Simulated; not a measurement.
Crystal: TiPd3.

```
Pd Ti
1.0
     3.82000    0.00000    0.00000
     0.00000    3.82000    0.00000
     0.00000    0.00000    3.82000
Pd Ti
3 1
Direct
  0.50000 0.50000 0.00000
  0.50000 0.00000 0.50000
  0.00000 0.50000 0.50000
  0.00000 0.00000 0.00000
```

- Program: an electronic-structure code
- Task: relaxation of cell and atoms
- Functional: PBEsol
- Potentials or basis: built-in PAW
- Cutoff: 420 eV (not typed: the program's choice for these potentials)
- k mesh: 7 × 7 × 7
- Occupations: fermi-dirac, width 0.05 eV
- Spin: no spin polarisation

At the start: volume 13.94 Å³/atom.

Question: How do energy, volume and symmetry change on relaxing?

Answer: It ends after 5 steps and the volume is 14.46 Å³/atom (+3.8 %); space group Pm-3m (No. 221, to 0.05 Å).

The path:
```tsv
step	energy change (eV)	largest force (eV/Å)	volume (Å³)
1	0.0000	0.0000	55.74
2	-0.0304	0.0000	59.28
3	-0.0526	0.0000	57.95
4	-0.0528	0.0000	57.84
5	-0.0533	0.0000	57.84
```

Final structure:
```
Pd Ti
1.0
     3.86736    0.00000    0.00000
     0.00000    3.86736    0.00000
     0.00000    0.00000    3.86736
Pd Ti
3 1
Cartesian
  1.9337 1.9337 0.0000
  1.9337 0.0000 1.9337
  0.0000 1.9337 1.9337
  0.0000 0.0000 0.0000
```

Caveat: the plane-wave basis is chosen anew once the cell has moved, so the energies of steps on either side of that aren't comparable; the PAW data sets come from PBE, with cores solved anew for the run's functional, which leaves a small shift of forces and pressure.

Cost: the PBEsol cell relaxation behind this (4 atoms in its input) took 6.9 s of wall time on 2 threads of Arm Neoverse V1, with a peak memory of 0.36 GiB. Launch command: `dft run input.yaml --threads 2 --pin off --max-ram 5632MiB --backend cpu --events-out ev --progress --plain --runs-dir out`. The host was shared, and the program was a development build.
